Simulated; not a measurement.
CO on the (111) surface of MgO, space group Fm-3m (No. 225) (top face towards +c; held atoms: 1, 2, 3, 4, 5, 6, 7, 8, 9, 10, 11, 12), one molecule per 30.7 Å². Starting structure (random tilt, lowest atom O over a hollow Mg-Mg-Mg site; the molecule's atoms stand last):

```yaml
crystal:
  lattice:
    - [5.95062, 0.00000, 0.00000]
    - [-2.97531, 5.15339, 0.00000]
    - [0.00000, 0.00000, 24.08772]
  atoms:
    - { symbol: O, position: [0.16667, 0.33333, 0.33212] }
    - { symbol: O, position: [0.16667, 0.83333, 0.33212] }
    - { symbol: O, position: [0.66667, 0.33333, 0.33212] }
    - { symbol: O, position: [0.66667, 0.83333, 0.33212] }
    - { symbol: Mg, position: [0.33333, 0.16667, 0.38255] }
    - { symbol: Mg, position: [0.33333, 0.66667, 0.38255] }
    - { symbol: Mg, position: [0.83333, 0.16667, 0.38255] }
    - { symbol: Mg, position: [0.83333, 0.66667, 0.38255] }
    - { symbol: O, position: [0.50000, 0.50000, 0.43297] }
    - { symbol: O, position: [0.50000, 0.00000, 0.43297] }
    - { symbol: O, position: [0.00000, 0.50000, 0.43297] }
    - { symbol: O, position: [0.00000, 0.00000, 0.43297] }
    - { symbol: Mg, position: [0.66667, 0.33333, 0.47946] }
    - { symbol: Mg, position: [0.66667, 0.83333, 0.47946] }
    - { symbol: Mg, position: [0.16667, 0.33333, 0.47946] }
    - { symbol: Mg, position: [0.16667, 0.83333, 0.47946] }
    - { symbol: O, position: [0.83333, 0.66667, 0.53590] }
    - { symbol: O, position: [0.83333, 0.16667, 0.53590] }
    - { symbol: O, position: [0.33333, 0.66667, 0.53590] }
    - { symbol: O, position: [0.33333, 0.16667, 0.53590] }
    - { symbol: Mg, position: [0.00000, 0.50000, 0.58301] }
    - { symbol: Mg, position: [0.00000, 0.00000, 0.58301] }
    - { symbol: Mg, position: [0.50000, 0.50000, 0.58301] }
    - { symbol: Mg, position: [0.50000, 0.00000, 0.58301] }
    - { symbol: C, position: [0.23598, 0.05167, 0.70815] }
    - { symbol: O, position: [0.16667, 0.83333, 0.70756] }
```

Method: DFT PBE+D3(BJ), scalar-relativistic, plane waves, PAW. Settings: cutoff 420 eV, Γ-centred mesh 3×3×1 on the computed 26-atom cell, Gaussian smearing of 0.05 eV; no spin polarisation. A dipole correction removes the field between periodic images along c.

E_ads is per molecule, from the clean relaxed slab and the free relaxed molecule; negative means bound; no zero-point or thermal terms, forces under 0.04 eV/Å, and the free molecule is spin-polarised where open-shell. Heights count from the highest slab atom.

Question: What does it relax to?

Answer: E_ads = -0.12 eV; the molecule stays whole. Final structure after 20 steps:

```xyz
26
Lattice="5.9506 0.0000 0.0000 -2.9753 5.1534 0.0000 0.0000 0.0000 24.0877" Properties=species:S:1:pos:R:3 pbc="T T T"
O     0.0000    1.7178    8.0000
O    -1.4877    4.2945    8.0000
O     2.9753    1.7178    8.0000
O     1.4877    4.2945    8.0000
Mg    1.4877    0.8589    9.2147
Mg    0.0000    3.4356    9.2147
Mg    4.4630    0.8589    9.2147
Mg    2.9753    3.4356    9.2147
O     1.4877    2.5767   10.4293
O     2.9753    0.0000   10.4293
O    -1.4877    2.5767   10.4293
O     0.0000    0.0000   10.4293
Mg    2.9754    1.7179   11.5472
Mg    1.4882    4.2945   11.5481
Mg    0.0003    1.7175   11.5482
Mg   -1.4878    4.2946   11.5481
O     2.9757    3.4370   12.9058
O     4.4652    0.8580   12.9053
O     0.0007    3.4356   12.9004
O     1.4869    0.8585   12.9079
Mg   -1.4865    2.5767   14.0350
Mg    0.0008   -0.0006   14.0475
Mg    1.4879    2.5780   14.0388
Mg    2.9771   -0.0008   14.0361
C    -2.2915    4.8020   17.5470
O    -1.5429    4.2066   18.1636
```

Each end is the local minimum that its start leads to. This ideal cut of an insulator has dangling bonds and is metallic here; real surfaces reconstruct or are passivated, and bind more weakly.

Spin polarisation was left out, and a magnetic state may lie lower.

Wall-clock times, where recorded: PBE+D3(BJ) cell relaxation (2 atoms), 1.9 s; PBE+D3(BJ) single point (3 runs, 2 to 26 atoms), 1.2 to 20 s each; PBE+D3(BJ) relaxation (4 runs, 24 to 26 atoms), 41 s to 12 min each. They ran on 4 threads of Arm Neoverse V2. Launch command: `dft run input.yaml --threads 4 --pin off --max-ram 10240MiB --backend cpu --events-out ev --progress --plain --runs-dir out`. This isn't a like-for-like benchmark. The hosts were shared with other jobs. The program was a development build.
